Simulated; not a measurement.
GeAs, DFT, LDA, all-electron PAW with datasets made for the crystal, scalar-relativistic, run on 1 thread of Intel(R) Xeon(R) 6975P-C (Granite Rapids) on a shared host.

The geometry is COD entry 1528444, unchecked; take it as a test cell. The listed cell was then made from it by scaling, straining or moving an atom.

Command: `dft run input.yaml --threads 1 --pin off --max-ram 3072MiB --backend cpu --events-out ev --progress --plain --runs-dir out`

```yaml
crystal:
  lattice:
    - [-1.8575, 1.8575, 2.94516]
    - [1.8575, -1.8575, 2.94516]
    - [1.8575, 1.8575, -2.94516]
  atoms:
    - { symbol: Ge, position: [0.0, 0.0, 0.0] }
    - { symbol: As, position: [0.414, 0.414, 0.0] }
kpoints:
  mp_grid: { grid: [14, 14, 14] }
scf:
  occupations: { method: fermi_dirac, width: 0.05 }
hamiltonian:
  xc: lda
  pseudopotentials: { kind: all_electron, datasets: crystal }
output:
  forces: true
  stress: true
  eigenvalues: true
  efg: { contact_densities: true }
```

Q: How large is the problem that the program sets up?

A: 244 irreducible k-points, 223 plane waves at Γ, 9 bands.

Q: About how long does it take, and how much memory does it use?

A: 12 s of wall time for 9 SCF iterations, with a peak of 0.6 GiB. Times on shared machines scatter by tens of per cent.

Q: And the same cell and mesh by PAW (frozen-core files), asked for forces, stress, eigenvalues, efg, on the same hardware?

A: 8.6 s, peak memory 0.54 GiB.
